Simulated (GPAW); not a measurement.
Runs of GPAW 26.7.0 on ZrCuSi2. It takes space group P4/nmm (No. 129, tetragonal). The conventional cell has a = 3.702 Å, b = 3.702 Å, c = 9.145 Å, α = 90.00°, β = 90.00°, γ = 90.00°. Around Zr (site symmetry 4mm) lie 8 Si at 2.76 to 2.83 Å and 4 Cu at 3.06 Å. Cu (site symmetry -4m2) is surrounded by 4 Si at 2.42 Å and 4 Cu at 2.62 Å. Around Si (site symmetry -4m2) lie 4 Si at 2.62 Å and 4 Zr at 2.83 Å. Si (site symmetry 4mm) is surrounded by 4 Cu at 2.42 Å and 4 Zr at 2.76 Å. The cell comes from a database or a generator and needn't be the stable form of this composition.

```csv
level,potentials or basis,spin,U,k mesh,band points,spin axis theta (degrees),spin axis phi (degrees),soc after scf,pressure (GPa),largest force (eV/Å)
PBEsol,"PAW data sets generated in the run's folder for this functional, pw","SOC, no magnetisation",-,7 × 7 × 3,100,0,0,second variation,-4.3,0.08
r2SCAN,"GPAW PAW data sets (gpaw-data 1.2.1), pw",off,-,5 × 5 × 2,80,-,-,-,(a),0.34
PBEsol+U,"PAW data sets generated in the run's folder for this functional, pw",off,Cu d U = 1 eV,5 × 5 × 2,100,-,-,-,-4.3,0.12
PBEsol+U,"PAW data sets generated in the run's folder for this functional, pw",off,Cu d U = 4 eV,5 × 5 × 2,100,-,-,-,-4.2,0.09
PBEsol+U,"PAW data sets generated in the run's folder for this functional, pw",off,Cu d U = 3 eV,5 × 5 × 2,100,-,-,-,-4.2,0.09
PBEsol,"PAW data sets generated in the run's folder for this functional, pw",off,-,5 × 5 × 2,100,-,-,-,-4.4,0.13
PBEsol+U,"PAW data sets generated in the run's folder for this functional, pw",off,Cu d U = 2 eV,5 × 5 × 2,100,-,-,-,-4.3,(b)
```

Alike in all rows: task band structure; cell as given; cutoff (eV) 600; smearing fermi-dirac 0.05 eV.

Question: Estimate the missing entries.

Answer: (a) -1.6; (b) 0.10.

Caveats: with these Cu and Au data sets, volumes or pressures lay over 1.5 % or 2 GPa off other programs in two to four cells of ten; U without spin polarisation on a metal has little footing (some runs); the U is typed as a test and isn't derived for this compound (some runs); spin-orbit coupling was added after a scalar SCF, so levels and gaps hold it while energy, forces, pressure and moments don't (some runs); the PAW data sets were made with another functional, which shifts forces and pressure a little (some runs).

Not every run made on this cell is shown here.

Wall-clock times with 8 atoms in the input: PBEsol band structure (2 runs), 4.8 to 7.9 min each; PBEsol+U band structure (4 runs), 6.8 to 7.7 min each; r2SCAN band structure, 9.9 min. They ran on one thread of Intel Xeon 6975P-C (Granite Rapids) or Intel Xeon Platinum 8488C (Sapphire Rapids). This isn't a like-for-like benchmark. The hosts were shared with other jobs, which can slow a run.
